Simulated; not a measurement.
## CsCl: levels along high-symmetry lines

```
CELL_PARAMETERS angstrom
0.00000 3.51000 3.51000
3.51000 0.00000 3.51000
3.51000 3.51000 0.00000
ATOMIC_POSITIONS crystal
Cs 0.00000 0.00000 0.00000
Cl 0.50000 0.50000 0.50000
```

Atom numbers follow the list: Cs1, Cl2.

Conventional cell: a = 7.020 Å, b = 7.020 Å, c = 7.020 Å, α = 90.00°, β = 90.00°, γ = 90.00°. Cs (atom 1) is surrounded by 6 Cl at 3.51 Å. Cl (atom 2) has 6 Cs at 3.51 Å as nearest neighbours.

The cell is COD entry 9008620, as deposited and not checked against the literature; nothing was relaxed.

No spin–orbit coupling, which matters for the heavy atoms here.

Method: DFT, LDA, all-electron LAPW, scalar-relativistic.

The runs use a Γ-centred 6×6×6 k mesh, Fermi–Dirac smearing of 0.02 eV, basis error target 0.5 meV/atom, no spin polarisation.

Points in fractions of the reciprocal vectors of this cell: Γ (0, 0, 0), X (0.5, 0, 0.5), U (0.625, 0.25, 0.625), K (0.375, 0.375, 0.75), L (0.5, 0.5, 0.5), W (0.5, 0.25, 0.75). The path joins them by straight lines in the order Γ–X–U–K–Γ–L–W–X; legs that retrace an earlier one aren't tabulated. Energies are in eV from the top of the valence band.

Task: Metal or insulator at this level of theory?

Result: An insulator or semiconductor: gap 4.48 eV.

Task: Tabulate bands 17 to 22, counted from the lowest band of the run, along the path.

Result: 
```json
{"k (1/Å)": "0.00", "point": "Γ", "band 17": "-5.62", "band 18": "-0.02", "band 19": "-0.02", "band 20": "-0.02", "band 21": "4.48", "band 22": "6.80"}
{"k (1/Å)": "0.13", "point": "", "band 17": "-5.61", "band 18": "-0.11", "band 19": "-0.02", "band 20": "-0.02", "band 21": "4.62", "band 22": "6.66"}
{"k (1/Å)": "0.26", "point": "", "band 17": "-5.61", "band 18": "-0.31", "band 19": "-0.03", "band 20": "-0.03", "band 21": "4.99", "band 22": "6.34"}
{"k (1/Å)": "0.38", "point": "", "band 17": "-5.65", "band 18": "-0.44", "band 19": "-0.03", "band 20": "-0.03", "band 21": "5.44", "band 22": "5.98"}
{"k (1/Å)": "0.51", "point": "", "band 17": "-5.72", "band 18": "-0.42", "band 19": "-0.02", "band 20": "-0.02", "band 21": "5.66", "band 22": "5.93"}
{"k (1/Å)": "0.64", "point": "", "band 17": "-5.76", "band 18": "-0.27", "band 19": "-0.01", "band 20": "-0.01", "band 21": "5.42", "band 22": "6.43"}
{"k (1/Å)": "0.77", "point": "", "band 17": "-5.78", "band 18": "-0.09", "band 19": "0.00", "band 20": "0.00", "band 21": "5.27", "band 22": "6.86"}
{"k (1/Å)": "0.90", "point": "X", "band 17": "-5.79", "band 18": "-0.02", "band 19": "0.00", "band 20": "0.00", "band 21": "5.21", "band 22": "7.04"}
{"k (1/Å)": "0.94", "point": "", "band 17": "-5.79", "band 18": "-0.02", "band 19": "-0.01", "band 20": "0.00", "band 21": "5.23", "band 22": "7.06"}
{"k (1/Å)": "0.99", "point": "", "band 17": "-5.78", "band 18": "-0.03", "band 19": "-0.02", "band 20": "-0.02", "band 21": "5.28", "band 22": "7.12"}
{"k (1/Å)": "1.03", "point": "", "band 17": "-5.78", "band 18": "-0.06", "band 19": "-0.04", "band 20": "-0.02", "band 21": "5.35", "band 22": "7.22"}
{"k (1/Å)": "1.08", "point": "", "band 17": "-5.77", "band 18": "-0.11", "band 19": "-0.07", "band 20": "-0.02", "band 21": "5.46", "band 22": "7.34"}
{"k (1/Å)": "1.12", "point": "", "band 17": "-5.76", "band 18": "-0.16", "band 19": "-0.10", "band 20": "-0.03", "band 21": "5.59", "band 22": "7.49"}
{"k (1/Å)": "1.17", "point": "", "band 17": "-5.74", "band 18": "-0.22", "band 19": "-0.13", "band 20": "-0.03", "band 21": "5.74", "band 22": "7.65"}
{"k (1/Å)": "1.21", "point": "U", "band 17": "-5.73", "band 18": "-0.28", "band 19": "-0.17", "band 20": "-0.03", "band 21": "5.91", "band 22": "7.59"}
{"k (1/Å)": "1.29", "point": "", "band 17": "-5.70", "band 18": "-0.33", "band 19": "-0.16", "band 20": "-0.04", "band 21": "6.03", "band 22": "7.40"}
{"k (1/Å)": "1.37", "point": "", "band 17": "-5.67", "band 18": "-0.39", "band 19": "-0.14", "band 20": "-0.05", "band 21": "6.23", "band 22": "7.11"}
{"k (1/Å)": "1.45", "point": "", "band 17": "-5.65", "band 18": "-0.43", "band 19": "-0.11", "band 20": "-0.07", "band 21": "6.48", "band 22": "6.78"}
{"k (1/Å)": "1.52", "point": "", "band 17": "-5.65", "band 18": "-0.43", "band 19": "-0.11", "band 20": "-0.07", "band 21": "6.48", "band 22": "6.78"}
{"k (1/Å)": "1.60", "point": "", "band 17": "-5.67", "band 18": "-0.39", "band 19": "-0.14", "band 20": "-0.05", "band 21": "6.23", "band 22": "7.11"}
{"k (1/Å)": "1.68", "point": "", "band 17": "-5.70", "band 18": "-0.33", "band 19": "-0.16", "band 20": "-0.04", "band 21": "6.03", "band 22": "7.40"}
{"k (1/Å)": "1.76", "point": "K", "band 17": "-5.73", "band 18": "-0.28", "band 19": "-0.17", "band 20": "-0.03", "band 21": "5.91", "band 22": "7.59"}
{"k (1/Å)": "1.90", "point": "", "band 17": "-5.68", "band 18": "-0.44", "band 19": "-0.28", "band 20": "-0.04", "band 21": "6.44", "band 22": "7.10"}
{"k (1/Å)": "2.03", "point": "", "band 17": "-5.64", "band 18": "-0.55", "band 19": "-0.34", "band 20": "-0.05", "band 21": "6.64", "band 22": "6.73"}
{"k (1/Å)": "2.17", "point": "", "band 17": "-5.61", "band 18": "-0.54", "band 19": "-0.34", "band 20": "-0.05", "band 21": "6.27", "band 22": "6.52"}
{"k (1/Å)": "2.30", "point": "", "band 17": "-5.60", "band 18": "-0.44", "band 19": "-0.27", "band 20": "-0.04", "band 21": "5.68", "band 22": "6.47"}
{"k (1/Å)": "2.44", "point": "", "band 17": "-5.61", "band 18": "-0.26", "band 19": "-0.16", "band 20": "-0.03", "band 21": "5.09", "band 22": "6.56"}
{"k (1/Å)": "2.57", "point": "", "band 17": "-5.61", "band 18": "-0.09", "band 19": "-0.06", "band 20": "-0.02", "band 21": "4.64", "band 22": "6.72"}
{"k (1/Å)": "2.71", "point": "Γ", "band 17": "-5.62", "band 18": "-0.02", "band 19": "-0.02", "band 20": "-0.02", "band 21": "4.48", "band 22": "6.80"}
{"k (1/Å)": "2.82", "point": "", "band 17": "-5.62", "band 18": "-0.06", "band 19": "-0.04", "band 20": "-0.04", "band 21": "4.59", "band 22": "6.76"}
{"k (1/Å)": "2.93", "point": "", "band 17": "-5.62", "band 18": "-0.17", "band 19": "-0.09", "band 20": "-0.09", "band 21": "4.91", "band 22": "6.68"}
{"k (1/Å)": "3.04", "point": "", "band 17": "-5.62", "band 18": "-0.32", "band 19": "-0.16", "band 20": "-0.16", "band 21": "5.39", "band 22": "6.62"}
{"k (1/Å)": "3.15", "point": "", "band 17": "-5.62", "band 18": "-0.46", "band 19": "-0.24", "band 20": "-0.24", "band 21": "5.94", "band 22": "6.66"}
{"k (1/Å)": "3.26", "point": "", "band 17": "-5.63", "band 18": "-0.58", "band 19": "-0.31", "band 20": "-0.31", "band 21": "6.39", "band 22": "6.86"}
{"k (1/Å)": "3.37", "point": "", "band 17": "-5.63", "band 18": "-0.66", "band 19": "-0.36", "band 20": "-0.36", "band 21": "6.59", "band 22": "7.20"}
{"k (1/Å)": "3.48", "point": "L", "band 17": "-5.63", "band 18": "-0.69", "band 19": "-0.37", "band 20": "-0.37", "band 21": "6.65", "band 22": "7.36"}
{"k (1/Å)": "3.57", "point": "", "band 17": "-5.63", "band 18": "-0.66", "band 19": "-0.36", "band 20": "-0.35", "band 21": "6.65", "band 22": "7.30"}
{"k (1/Å)": "3.66", "point": "", "band 17": "-5.64", "band 18": "-0.60", "band 19": "-0.34", "band 20": "-0.31", "band 21": "6.65", "band 22": "7.16"}
{"k (1/Å)": "3.76", "point": "", "band 17": "-5.65", "band 18": "-0.53", "band 19": "-0.29", "band 20": "-0.24", "band 21": "6.65", "band 22": "6.98"}
{"k (1/Å)": "3.85", "point": "", "band 17": "-5.65", "band 18": "-0.47", "band 19": "-0.21", "band 20": "-0.16", "band 21": "6.63", "band 22": "6.81"}
{"k (1/Å)": "3.94", "point": "", "band 17": "-5.65", "band 18": "-0.44", "band 19": "-0.12", "band 20": "-0.09", "band 21": "6.60", "band 22": "6.68"}
{"k (1/Å)": "4.03", "point": "", "band 17": "-5.65", "band 18": "-0.42", "band 19": "-0.05", "band 20": "-0.05", "band 21": "6.58", "band 22": "6.60"}
{"k (1/Å)": "4.12", "point": "W", "band 17": "-5.65", "band 18": "-0.41", "band 19": "-0.03", "band 20": "-0.03", "band 21": "6.57", "band 22": "6.57"}
{"k (1/Å)": "4.18", "point": "", "band 17": "-5.65", "band 18": "-0.40", "band 19": "-0.03", "band 20": "-0.03", "band 21": "6.24", "band 22": "6.93"}
{"k (1/Å)": "4.24", "point": "", "band 17": "-5.67", "band 18": "-0.34", "band 19": "-0.03", "band 20": "-0.02", "band 21": "5.94", "band 22": "7.30"}
{"k (1/Å)": "4.31", "point": "", "band 17": "-5.70", "band 18": "-0.26", "band 19": "-0.03", "band 20": "-0.02", "band 21": "5.69", "band 22": "7.51"}
{"k (1/Å)": "4.37", "point": "", "band 17": "-5.73", "band 18": "-0.17", "band 19": "-0.02", "band 20": "-0.01", "band 21": "5.49", "band 22": "7.34"}
{"k (1/Å)": "4.44", "point": "", "band 17": "-5.76", "band 18": "-0.08", "band 19": "-0.02", "band 20": "-0.01", "band 21": "5.34", "band 22": "7.19"}
{"k (1/Å)": "4.50", "point": "", "band 17": "-5.78", "band 18": "-0.02", "band 19": "-0.02", "band 20": "0.00", "band 21": "5.25", "band 22": "7.08"}
{"k (1/Å)": "4.56", "point": "X", "band 17": "-5.79", "band 18": "-0.02", "band 19": "0.00", "band 20": "0.00", "band 21": "5.21", "band 22": "7.04"}
```

Kohn–Sham gaps of semilocal functionals usually fall short of measured ones.

Cost: the run behind this (2 atoms in its input) took 11 s of wall time on one thread of Arm Neoverse V1, with a peak memory of 0.24 GiB. The command was `dft run input.yaml --threads 1 --pin off --max-ram 3072MiB --backend cpu --events-out ev --progress --plain --runs-dir out`. The host was shared, and the program was a development build.
